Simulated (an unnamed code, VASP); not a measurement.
One calculation of Li, two programs

Contents of INCAR:

```
PREC     = Accurate       # precision mode
ENCUT    = 600            # plane-wave cutoff, eV
EDIFF    = 1E-6           # SCF threshold, eV
ISMEAR   = -1             # smearing method
SIGMA    = 0.05           # smearing width, eV
LREAL    = F              # projectors in reciprocal space
LASPH    = T              # aspherical terms in the spheres
NELM     = 100            # most SCF steps
ALGO     = Normal         # electronic algorithm
ISIF     = 3              # what is computed and relaxed
LWAVE    = F              # write WAVECAR
LCHARG   = F              # write CHGCAR
GGA      = PE             # functional
IBRION   = 2              # ionic algorithm
NSW      = 100            # ionic steps
EDIFFG   = -0.003         # ionic threshold
```

KPOINTS

```
Automatic mesh
0
Gamma
  20 20 20
```

POSCAR

```
Li
1.0
   -1.7546500000      1.7546500000      1.7546500000
    1.7546500000     -1.7546500000      1.7546500000
    1.7546500000      1.7546500000     -1.7546500000
Li
1
Direct
    0.0000000000      0.0000000000      0.0000000000
```

Input for the unnamed code:

```yaml
crystal:
  lattice:
    - [-1.75465, 1.75465, 1.75465]
    - [1.75465, -1.75465, 1.75465]
    - [1.75465, 1.75465, -1.75465]
  atoms:
    - { symbol: Li, position: [0.0, 0.0, 0.0] }
kpoints:
  mp_grid: { grid: [20, 20, 20] }
scf:
  occupations: { method: fermi_dirac, width: 0.05 }
hamiltonian:
  xc: pbe
  pseudopotentials: { kind: paw }
output:
  forces: true
  stress: true
relax:
  f_tol: 0.003
  max_steps: 80
  cell: {}
```

Alike in both runs: task relaxation of cell and atoms; functional PBE; k mesh 20 × 20 × 20; occupations fermi-dirac, width 0.05 eV; no spin polarisation.

```csv
,VASP,unnamed code
version,VASP 6.6.1,unnamed code
potentials or method,"VASP PAW PBE potentials, release 64 (Li_sv)","PAW with the unnamed code's default frozen-core files, scalar-relativistic"
plane-wave cutoff (eV),600,420
valence electrons in the cell,3,3
```

```tsv
	VASP	unnamed code	unnamed code less VASP
relaxed volume (Å³/atom)	20.01	20.19	+0.180
relaxed cell length with the largest relative difference (Å)	2.962	2.971	+0.0089
energy change over the relaxation (meV/atom)	-5	-4	+1.2
```

Caveats: the cutoff is under 1.25 times the usual one of these potentials, so pressure, stress and relaxed cells hold a basis-set (Pulay) error (VASP).

How long it took:

|  | unnamed code | VASP |
| --- | --- | --- |
| wall time | 7.2 s | not given |
| run on | 1 thread | 1 core |
| processor | Arm Neoverse V1 | Intel Xeon Platinum 8488C (Sapphire Rapids) |
| launch command | `dft run input.yaml --threads 1 --pin off --max-ram 3072MiB --backend cpu --events-out ev --progress --plain --runs-dir out` | `mpirun -np 1 vasp_std > vasp.out` |

Each run was timed once on a host shared with other jobs, which can slow it. The unnamed code's time covers its whole relaxation, of 4 steps. The unnamed code was a development build. These times show the scale of the cost.
